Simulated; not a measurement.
# From the elastic tensor of Ti3AlC to moduli and sound speeds

Theory: DFT PBE, scalar-relativistic, plane waves, PAW. Settings: 420 eV plane-wave cutoff, Γ-centred 8×8×8 mesh, Fermi-Dirac smearing of 0.15 eV. No spin polarisation.

Symmetry: Pm-3m, No. 221, cubic system. The conventional cell has a = 4.183 Å, b = 4.183 Å, c = 4.183 Å, α = 90.00°, β = 90.00°, γ = 90.00°. Ti (site symmetry 4/mmm) is surrounded by 2 C at 2.09 Å. Al (site symmetry m-3m) has 12 Ti at 2.96 Å as nearest neighbours. C (site symmetry m-3m) is surrounded by 6 Ti at 2.09 Å.

In a metal, frequencies and elastic constants depend on the k mesh and the smearing, soft modes and shear constants most.

Relaxed-ion constants (GPa, on the Cartesian axes of the calculation):
C11 = 299.6, C12 = 76.7, C13 = 76.7, C22 = 299.6, C23 = 76.7, C33 = 299.6, C44 = 79.3, C55 = 79.3, C66 = 79.3 GPa; the others vanish.

Density 4.144 g/cm³; 5 atoms in 73.17 Å³.

The values that follow are for a polycrystal of randomly turned grains, by Hill's mean where one number stands.

With S = C⁻¹: B_V = (C11+C22+C33+2(C12+C13+C23))/9, G_V = (C11+C22+C33−C12−C13−C23+3(C44+C55+C66))/15, 1/B_R = S11+S22+S33+2(S12+S13+S23), 15/G_R = 4(S11+S22+S33−S12−S13−S23)+3(S44+S55+S66); Hill is their mean. Then v_l = √((B+4G/3)/ρ), v_t = √(G/ρ), v_m = [(2/v_t³+1/v_l³)/3]^(−1/3) and Θ = (ħ/k_B)·v_m·(6π²n/V)^(1/3) for n atoms in the volume V; E = 9BG/(3B+G), ν = (3B−2G)/(2(3B+G)) and A^U = 5G_V/G_R + B_V/B_R − 6.

```
Bulk modulus, Voigt / Reuss / Hill          : 151.0 / 151.0 / 151.0 GPa
Shear modulus, Voigt / Reuss / Hill         : 92.1 / 89.6 / 90.9 GPa
Young's modulus                             : 227 GPa
Poisson ratio                               : 0.249
Pugh ratio B/G                              : 1.66 (under 1.75, the rule of thumb for brittle)
Universal anisotropy index                  : 0.14
Longitudinal and transverse sound speeds    : 8104 and 4683 m/s
Debye temperature from the mean sound speed : 633 K
```

Whether Ti3AlC exists in this form wasn't checked.

The cubic crystal resists axial strain far more than shear: C11 is 299.6 GPa, while C12 and C44 are only 76.7 and 79.3 GPa. This fits the antiperovskite framework, in which straight Ti–C–Ti chains run along the cube axes. Axial strain stretches or compresses the strong C 2p–Ti 3d σ bonds directly, whereas a C44 shear can be taken up largely by bending and by the softer metallic Ti–Ti and Ti–Al contacts. The cube axes are therefore the stiffest directions in tension, although the anisotropy index of 0.14 shows that the overall departure from isotropy is mild. With only one carbon per three titanium atoms, the covalent network is more dilute than in rock-salt TiC, which is known to be considerably stiffer.

C12 and C44 are nearly equal, so the Cauchy pressure is no clear sign of directional bonding, and the Pugh ratio suggests only a modest tendency towards brittleness. The constants satisfy the Born criteria for homogeneous strain, but this doesn't exclude instabilities at finite wavevector, such as rotations of the carbon-centred octahedra.

Timing: a run of the PBE elastic-constant calculation behind this (5 atoms in its input) took 52 s of wall time on one thread of AMD EPYC 7R43 (Zen 3), with a peak memory of 0.55 GiB. Command: `dft run input.yaml --threads 1 --pin off --max-ram 3072MiB --backend cpu --events-out ev --progress --plain --runs-dir out`. The host was shared with other jobs. The program was a development build.
